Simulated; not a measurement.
# Na2CO3 (Natrite): a single-point run

The task is a single point on Na2CO3 (Natrite) that gives the gradients at the nuclei.

Computed with an electronic-structure code (Kohn-Sham DFT, with the functional, basis and potentials that each input names (as first typed), unless a step's input says otherwise).

**What is known from experiment.**

At room temperature Na$_2$CO$_3$ is an incommensurately modulated crystal whose average structure is $C2/m$; the unmodulated $C2/m$ phase is stable only well above room temperature. A calculation in the simple $C2/m$ cell therefore leaves out the modulation, and may find unstable modes. All the values below are from reference works and serve as general checks, not fine tests.

The enthalpy of formation from the elements at 298.15 K is given as $-1130.68$ kJ/mol [1] and $-269.46$ kcal/mol [2]. A third value, $-270.3$ kcal/mol [3], is of the right size for an enthalpy and agrees with the first to within 1 kJ/mol, while the second is about 3 kJ/mol less negative. This spread is small beside the usual errors of semilocal functionals for O$_2$ and carbonates.

The density is 2.54 g/cm$^3$ near room temperature [4], with 2.54 [6] and 2.532 g/cm$^3$ [5] also given. It tests the volume of the average cell, but not its shape.

The standard molar entropy is listed as 134.98 [1], 136.0 [7] and 138.78 J/(mol K) [8]. A phonon calculation can be held to this range, but not to any one value within it.

The heat capacity $C_p$ is given as a constant 28.9 cal/(K mol) over 288–371 K [11]. This is an old mean value, above the usual 27 or so at 298 K, and is best compared with an average over the same range.

Infrared reflectance puts the strongest band at 1419 cm$^{-1}$ (TO) and 1543 cm$^{-1}$ (LO) [10]. This is the antisymmetric carbonate stretch, and the LO value requires the long-range field term.

The enthalpy of fusion, 276 kJ/kg at 1127 K [9], belongs to the hexagonal high-temperature phase and should not be compared with a $C2/m$ calculation.

Sources

[1] a printed reference work, on standard thermodynamic data of inorganic substances
[2] a printed reference work, on heats and free energies of formation of inorganic compounds
[3] a printed reference work, on standard enthalpies, free energies and entropies of substances
[4] a printed reference work, on flux growth of oxide single crystals
[5] a printed reference work, on salt-water phase diagram answers and mineral salt densities
[6] a printed reference work, on physical constants of elements and simple compounds
[7] a printed reference work, on standard thermodynamic properties of inorganic and organic substances
[8] a printed reference work, on standard thermochemical data of elements and inorganic compounds
[9] a printed reference work, on heat storage materials for electronics cooling
[10] a printed reference work, on infrared TO and LO frequencies of inorganic solids
[11] a printed reference work, on heat capacities of elements and inorganic compounds

This is context; the session makes no direct comparison.

### 1 Starting point

It takes space group C2/m (No. 12, monoclinic). Conventional cell: a = 8.920 Å, b = 5.245 Å, c = 6.050 Å, α = 90.00°, β = 101.35°, γ = 90.00°. Around Na (site symmetry 2/m) lie 6 O at 2.34 to 2.36 Å. Na (site symmetry 2/m) is surrounded by 6 O at 2.31 to 2.42 Å. Na (site symmetry m) is surrounded by 9 O at 2.59 to 2.95 Å. C (site symmetry m) has 3 O at 1.26 to 1.28 Å as nearest neighbours. O (site symmetry 1) is surrounded by 1 C at 1.26 Å. Around O (site symmetry m) lie 1 C at 1.28 Å.

Structure file:

```cif
data_structure
_symmetry_space_group_name_H-M 'P 1'
_symmetry_Int_Tables_number 1
_cell_length_a 5.1739
_cell_length_b 5.1739
_cell_length_c 6.0500
_cell_angle_alpha 99.767
_cell_angle_beta 99.767
_cell_angle_gamma 60.911
_cell_volume 138.76
loop_
_atom_site_label
_atom_site_type_symbol
_atom_site_fract_x
_atom_site_fract_y
_atom_site_fract_z
_atom_site_occupancy
Na1 Na 0.00000 0.00000 0.00000 1
Na2 Na 0.00000 0.00000 0.50000 1
Na3 Na 0.67055 0.67055 0.74801 1
Na4 Na 0.32945 0.32945 0.25199 1
C1 C 0.66446 0.66446 0.24914 1
C2 C 0.33554 0.33554 0.75086 1
O1 O 0.80775 0.39543 0.28535 1
O2 O 0.60457 0.19225 0.71465 1
O3 O 0.19225 0.60457 0.71465 1
O4 O 0.39543 0.80775 0.28535 1
O5 O 0.78987 0.78987 0.17757 1
O6 O 0.21013 0.21013 0.82243 1
```

### 2 Running it

Input file input.yaml:

```yaml
crystal:
  lattice:
    - [4.46, -2.6225, 0.0]
    - [4.46, 2.6225, 0.0]
    - [-1.1906509943, 0.0, 5.931681904]
  atoms:
    - { symbol: Na, position: [0.0, 0.0, 0.0] }
    - { symbol: Na, position: [0.0, 0.0, 0.5] }
    - { symbol: Na, position: [0.67055, 0.67055, 0.74801] }
    - { symbol: Na, position: [0.32945, 0.32945, 0.25199] }
    - { symbol: C, position: [0.66446, 0.66446, 0.24914] }
    - { symbol: C, position: [0.33554, 0.33554, 0.75086] }
    - { symbol: O, position: [0.80775, 0.39543, 0.28535] }
    - { symbol: O, position: [0.60457, 0.19225, 0.71465] }
    - { symbol: O, position: [0.19225, 0.60457, 0.71465] }
    - { symbol: O, position: [0.39543, 0.80775, 0.28535] }
    - { symbol: O, position: [0.78987, 0.78987, 0.17757] }
    - { symbol: O, position: [0.21013, 0.21013, 0.82243] }
kpoints:
  mp_grid: { grid: [5, 5, 4] }
scf:
  occupations: { method: fermi_dirac, width: 0.02 }
  max_iter: 75
hamiltonian:
  xc: pbe
  pseudopotentials: { kind: paw }
  hubbard: { sites: [{ species: Na, l: p, u_eff: 40.0 }] }
output:
  forces: true
  stress: true
  populations: true
  efg:
    quadrupole_moments_barn: { Na: 0.104, O: -0.02558 }
    contact_densities: true
```

Run with:

```bash
> dft run input.yaml --threads 1 --pin off --max-ram 2560MiB --backend cpu --events-out ev --progress --plain --runs-dir out
```

**Question.** How will this run end, and is anything wrong with its input?

The run converged and reported no error. It gives a pressure of 18 GPa and a largest force of 2.5 eV/Å, which is large; a structure far from rest gives such values too, whatever the setting.

Look at the input: hamiltonian.hubbard.sites is [{species: Na, l: p, u_eff: 40.0}]. The Hubbard parameter is far from any physical value.

The test: delete hamiltonian.hubbard.sites.

Time and hardware: of two timed runs behind this (inputs of 12 atoms), the shorter took 13 s of wall time and the longer 14 s, on one thread of Intel Xeon 6975P-C (Granite Rapids). The hosts were shared, so the times are rough. The program was a development build.
